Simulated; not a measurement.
From the elastic tensor of AlGaN$_{2}$ at 11 GPa (stress–strain coefficients) to moduli and sound speeds

These are results of DFT PBE, scalar-relativistic, plane waves, PAW, not measurements. Plane waves to 420 eV; Γ-centred k mesh 8×8×6; fixed occupations. No spin polarisation.

The structure is tetragonal, space group P-4m2 (No. 115). Conventional cell: a = 3.113 Å, b = 3.113 Å, c = 4.380 Å, α = 90.00°, β = 90.00°, γ = 90.00°. Around Al (site symmetry -4m2) lie 4 N at 1.87 Å. Ga (site symmetry -4m2) is surrounded by 4 N at 1.93 Å. N (site symmetry 2mm) is surrounded by 2 Al at 1.87 Å and 2 Ga at 1.93 Å.

Other phases may be more stable at this pressure.

Relaxed-ion constants (GPa, on the Cartesian axes of the calculation):
```
418.1  79.3 186.1   0.0   0.0   0.0
 79.3 418.1 186.1   0.0   0.0   0.0
186.3 186.3 302.5   0.0   0.0   0.0
  0.0   0.0   0.0 166.1   0.0   0.0
  0.0   0.0   0.0   0.0 166.1   0.0
  0.0   0.0   0.0   0.0   0.0  62.5
```

Density 4.878 g/cm³; 4 atoms in 42.45 Å³.

The values that follow are for a polycrystal of randomly turned grains, by Hill's mean where one number stands. In a crystal this anisotropic the Voigt and Reuss bounds lie far apart, so Hill's mean and the sound speeds and Debye temperature from it are rough.

With S = C⁻¹: B_V = (C11+C22+C33+2(C12+C13+C23))/9, G_V = (C11+C22+C33−C12−C13−C23+3(C44+C55+C66))/15, 1/B_R = S11+S22+S33+2(S12+S13+S23), 15/G_R = 4(S11+S22+S33−S12−S13−S23)+3(S44+S55+S66); Hill is their mean. Then v_l = √((B+4G/3)/ρ), v_t = √(G/ρ), v_m = [(2/v_t³+1/v_l³)/3]^(−1/3) and Θ = (ħ/k_B)·v_m·(6π²n/V)^(1/3) for n atoms in the volume V; E = 9BG/(3B+G), ν = (3B−2G)/(2(3B+G)) and A^U = 5G_V/G_R + B_V/B_R − 6.

```json
{
  "Bulk modulus, Voigt / Reuss / Hill": "226.9 / 226.9 / 226.9 GPa",
  "Shear modulus, Voigt / Reuss / Hill": "124.7 / 98.6 / 111.7 GPa",
  "Young's modulus": "288 GPa",
  "Poisson ratio": "0.289",
  "Pugh ratio B/G": "2.03",
  "Universal anisotropy index": "1.33",
  "Longitudinal and transverse sound speeds": "8777 and 4784 m/s",
  "Debye temperature from the mean sound speed": "723 K"
}
```

Whether AlGaN2 exists in this form wasn't checked.

Cost: 1 run of about 5.6 core-minutes, on Intel Xeon Platinum 8375C (Ice Lake) (shared hosts).

The strong anisotropy is mostly that of zincblende, not a result of the Al/Ga order. The cell is a zincblende lattice with alternating cation layers, its a axes lying along the cubic face diagonals. Turned back to the cubic axes, the tensor is nearly cubic, so the gap between C11 (418.1 GPa) and C33 (302.5 GPa) is largely one of orientation. The equal Voigt and Reuss bulk moduli fit this: the crystal compresses almost evenly in all directions, as expected when Al–N and Ga–N bonds are so alike in length and stiffness.

The soft shear, 62.5 GPa against 166.1 GPa for the other two, is the tetragonal distortion of the cubic cell, which mainly bends the tetrahedral bond angles, whereas the stiffer shears also stretch bonds. The Pugh ratio of 2.03 shouldn't be read as ductility, since slip in such a network must break directional, partly ionic bonds. The tensor meets the conditions for stability under small homogeneous strains, but this doesn't exclude phonon instabilities at shorter wavelengths.
